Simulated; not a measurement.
## LuBRh₃, space group Pm-3m: a convergence test of the k-point mesh

Computed with the DFT code, driven from Python.

The script, `kconv.py`:
```python
# -*- coding: utf-8 -*-
"""Convergence of LuBRh3 with the k-point mesh."""

import dft as az
from tabulate import tabulate

lattice = az.Lattice.of(
    (4.12, 0.0, 0.0),
    (0.0, 4.12, 0.0),
    (0.0, 0.0, 4.12),
)
sites = [
    ("Lu", (0.0, 0.0, 0.0)),
    ("B", (0.5, 0.5, 0.5)),
    ("Rh", (0.0, 0.5, 0.5)),
    ("Rh", (0.5, 0.0, 0.5)),
    ("Rh", (0.5, 0.5, 0.0)),
]
structure = az.Crystal(lattice=lattice)
for symbol, position in sites:
    structure = structure.atom(symbol, position)

base = structure.calculation()
base = base.functional("PBE")
base = base.occupations(az.OccupationsMethod.FERMI_DIRAC, width=0.15).scf(extra_bands=8)
base = base.stress()

rows = []
for value in [1.0, 0.6, 0.4, 0.3]:
    report = base.kpoints(spacing=value).run().report
    rows.append((value, report["free_energy_ev"] / len(report["lattice"]["sites"]), report["n_iterations"], sum(report["stress_gpa"][i][i] for i in range(3)) / 3, report["n_kpoints"]))

print(tabulate(rows, headers=["spacing (1/A)", "F/atom (eV)", "iterations", "P (GPa)", "k-points"], floatfmt=".4f", tablefmt="simple"))

# differences from the last row
for row in rows[:-1]:
    shift = 1000 * (row[1] - rows[-1][1])
    print(f"{row[0]}: {shift:+.2f} meV/atom" + ("  (within 5 meV)" if abs(shift) < 5 else ""))
```

```console
$ python kconv.py
DeckWarning: basis.ecutwfc = 420 eV, auto-derived from the records' recommended cutoffs: set by Lu (normal level)
  spacing (1/A)    F/atom (eV)    iterations    P (GPa)    k-points
---------------  -------------  ------------  ---------  ----------
         1.0000     -6820.0823             8     9.3328           4
         0.6000     -6820.2144             6     7.8112           4
         0.4000     -6820.2050             7     8.0101          10
         0.3000     -6820.2043             7     8.1270          20
1.0: +121.98 meV/atom
0.6: -10.04 meV/atom
0.4: -0.70 meV/atom  (within 5 meV)
```
(Warnings from the package without file and line.)

From a spacing of 0.4 (4×4×4) on it stays within 5 meV an atom of the value at a spacing of 0.3 (6×6×6); the first row (a spacing of 1.0 (2×2×2)) is off by 122.0 meV and the last but one by 0.70 meV. That rests on few rows after larger swings, so the series isn't shown to be converged. This holds for F at a smearing of 0.15 eV; a narrower one needs a denser mesh. It goes up and down, since the sum over k-points isn't variational. The pressure moves from 9.33 to 8.13 GPa.

The smearing is wide enough that free energy and stress hold a thermal part of the electrons. Pressure is positive in compression. At these settings the cell as given stands under about 8 GPa, so it isn't at this functional's equilibrium volume. The starting cell is as deposited in a crystallographic database; the results hold for this polymorph, which needn't be the stable one. Shifts are counted from the finest mesh, which is itself no proven limit. Cost: roughly 4 core-seconds.

(A comment or docstring line of the script was reworded after the run, the code is as it ran; lines on the test bed's own set-up are left out of the output.)
